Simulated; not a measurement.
# TiB2: stiffness from a series of strains

```yaml
crystal:
  lattice:
    - [3.02920, 0.00000, 0.00000]
    - [-1.51460, 2.62336, 0.00000]
    - [0.00000, 0.00000, 3.22840]
  atoms:
    - { symbol: Ti, position: [0.00000, 0.00000, 0.00000] }
    - { symbol: B, position: [0.33333, 0.66667, 0.50000] }
    - { symbol: B, position: [0.66667, 0.33333, 0.50000] }
```

Atom numbers follow the list: Ti1, B2, B3.

The cell is COD entry 2002799, as deposited and not checked against the literature; nothing was relaxed.

These are results of DFT, PBE, all-electron LAPW, scalar-relativistic, not measurements.

The runs use a Γ-centred 15×15×13 k mesh, Fermi–Dirac smearing of 0.08 eV, basis error target 1 meV/atom, no spin polarisation.

The strain is applied along the Cartesian axes of the cell as listed (the other components stay zero). Fractional coordinates are held (clamped ions).

σ is the change of stress from the unstrained cell, whose pressure is 0.26 GPa (positive in compression); in σ tension is positive, so slopes are stress–strain coefficients at that pressure. In a metal the k mesh adds noise.

Only quantities that a quadratic follows smoothly over the whole series are listed; rougher ones are left out.

| εxx = εyy | σzz (GPa) | σxx (GPa) |
| --- | --- | --- |
| -0.0300 | -7.07 | -24.77 |
| -0.0200 | -4.49 | -15.78 |
| -0.0100 | -2.14 | -7.55 |
| 0.0000 | 0.00 | 0.00 |
| 0.0100 | 1.94 | 6.90 |
| 0.0300 | 5.26 | 18.97 |

(1) Fit the series and read off the stiffness at zero strain.

(2) One run, at εxx = εyy = 0.0200, is withheld. Predict its row.

Answers

(1) Least-squares fits y = p0 + p1 x + p2 x² to the rows give σzz (GPa): p1 = 205, p2 = -1000; σxx (GPa): p1 = 728, p2 = -3200. So C13 + C23 = 205 GPa and C11 + C12 = 728 GPa, for these axes.

(2) The fits give 3.71, 13.28; the run gave 3.68, 13.21.

Cost: 7 timed runs behind this (inputs of 3 atoms) took 8.3 to 35 s of wall time each (median 17 s), on one thread of AMD EPYC 9B45 (Zen 5) or Arm Neoverse V1 (where recorded). Launch command of the longest: `dft run input.yaml --threads 1 --pin off --max-ram 6144MiB --backend cpu --events-out ev --progress --plain --runs-dir out`. Some hosts were shared with other jobs. The program was a development build.
